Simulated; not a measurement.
**⁶⁷Zn nuclear quadrupole resonance in Ca2ZnP2H4O10**

Cell: a computed structure from the Materials Project (it need not be an observed phase), atoms as given.

Space group P-1 (No. 2); a = 5.5650, b = 5.7700, c = 6.8695 Å, α = 107.39°, β = 97.29°, γ = 108.96°.

```csv
site,Wyckoff,site symmetry,x,y,z
Ca,2i,1,0.1494,0.2984,0.7612
Zn,1d,-1,0.5000,0.0000,0.0000
H4,2i,1,0.4180,0.8279,0.3124
H6,2i,1,0.6419,0.1270,0.3964
P,2i,1,0.1664,0.3393,0.2440
O10,2i,1,0.3931,0.3399,0.1290
O12,2i,1,0.9113,0.2628,0.0710
O14,2i,1,0.1331,0.1621,0.3742
O16,2i,1,0.2262,0.6309,0.3850
O18,2i,1,0.4293,0.0491,0.7225
```

One atom of each set is listed.

Computed with an electronic-structure code: DFT, PBE, plane waves and PAW, scalar-relativistic, 420 eV cutoff, Γ-centred 4×4×3 k-points, Fermi–Dirac smearing 0.02 eV.

⁶⁷Zn: I = 5/2, Q = 122.0 mb (year-2017 value). Static lattice, zero field.

Task: The simulated lines lie at 2.83, 4.64 MHz. What are |C_Q|, η and |V_zz| at Zn?

Result: For I = 5/2 and η = 0 the lines are 3|C_Q|/20 and twice that; η pulls their ratio below 2. Here |C_Q| = 16.0 MHz, η = 0.42 and |V_zz| = 5.42 × 10²¹ V/m². The calculation gives V_zz negative; the lines don't show the sign. The site has 6 O at 2.02–2.20 Å.

Timing: the run behind this (19 atoms in its input) took 33 s of wall time on one thread of Arm Neoverse V2. The command was `dft run input.yaml --threads 1 --pin off --max-ram 2560MiB --backend cpu --events-out ev --progress --plain --runs-dir out`. The host was shared, and the program was a development build.
